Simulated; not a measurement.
**TiPt: computed DOS**

```yaml
crystal:
  lattice:
    - [3.19200, 0.00000, 0.00000]
    - [0.00000, 3.19200, 0.00000]
    - [0.00000, 0.00000, 3.19200]
  atoms:
    - { symbol: Ti, position: [0.50000, 0.50000, 0.50000] }
    - { symbol: Pt, position: [0.00000, 0.00000, 0.00000] }
```

Conventional cell: a = 3.192 Å, b = 3.192 Å, c = 3.192 Å, α = 90.00°, β = 90.00°, γ = 90.00°. Ti (atom 1) has 8 Pt at 2.76 Å as nearest neighbours. Pt (atom 2) has 8 Ti at 2.76 Å as nearest neighbours.

The cell is COD entry 1523470, as deposited and not checked against the literature; nothing was relaxed.

No spin–orbit coupling, which matters for the heavy atoms here.

These are results of DFT, PBE, all-electron LAPW, scalar-relativistic, not measurements.

The runs use a Γ-centred 10×10×10 k mesh, Fermi–Dirac smearing of 0.05 eV, basis error target 1 meV/atom, no spin polarisation.

States per eV and cell, averaged over 0.4 eV, from -5.8 to 2.0 eV, with energies (bin centres) from the Fermi level; empty bins are left out. The partial columns, the largest 4 alone, are projections on Löwdin-orthogonalised atomic shells (those that the program's projection atoms carry: the occupied ones and, for some elements, an empty d or f shell; other empty shells have no column), summed over atoms of an element. Weights on diffuse s and p shells depend on that basis and aren't pure angular character.

```tsv
E (eV)	total	Pt 5d	Ti 3d	Pt 6s	Ti 4s
-5.7	1.53	0.63	0.25	0.48	0.14
-5.3	1.91	1.25	0.29	0.19	0.15
-4.9	3.27	2.47	0.48	0.11	0.18
-4.5	2.97	2.43	0.36	0.05	0.09
-4.1	4.62	3.66	0.68	0.11	0.11
-3.7	3.12	2.57	0.45	0.05	0.01
-3.3	4.37	3.62	0.48	0.15	0.06
-2.9	2.61	2.06	0.32	0.08	0.10
-2.5	1.56	0.92	0.34	0.08	0.14
-2.1	0.96	0.39	0.30	0.06	0.13
-1.7	0.71	0.20	0.31	0.04	0.10
-1.3	0.42	0.19	0.13	0.03	0.03
-0.9	1.07	0.55	0.34	0.11	0.02
-0.5	1.86	0.59	0.94	0.11	0.09
-0.1	2.68	0.59	1.74	0.07	0.13
0.3	4.26	0.65	3.27	0.06	0.05
0.7	4.15	0.50	3.35	0.11	0.02
1.1	2.20	0.20	1.91	0.03	0.02
1.5	1.93	0.18	1.68	0.02	0.02
1.9	4.22	0.42	3.68	0.03	0.04
```

Q: Which of the resolved shells contributes most within 0.3 eV of the Fermi level?

A: Ti 3d, with 69 % of all states there; Pt 5d follows with 20 %.

Q: Where is the centre of the filled Pt 5d states between -14 eV and the top of the filled states?

A: -3.70 eV from the Fermi level.

The run behind this (2 atoms in its input) took 31 s (wall time) on one thread (processor not recorded). The program was a development build.
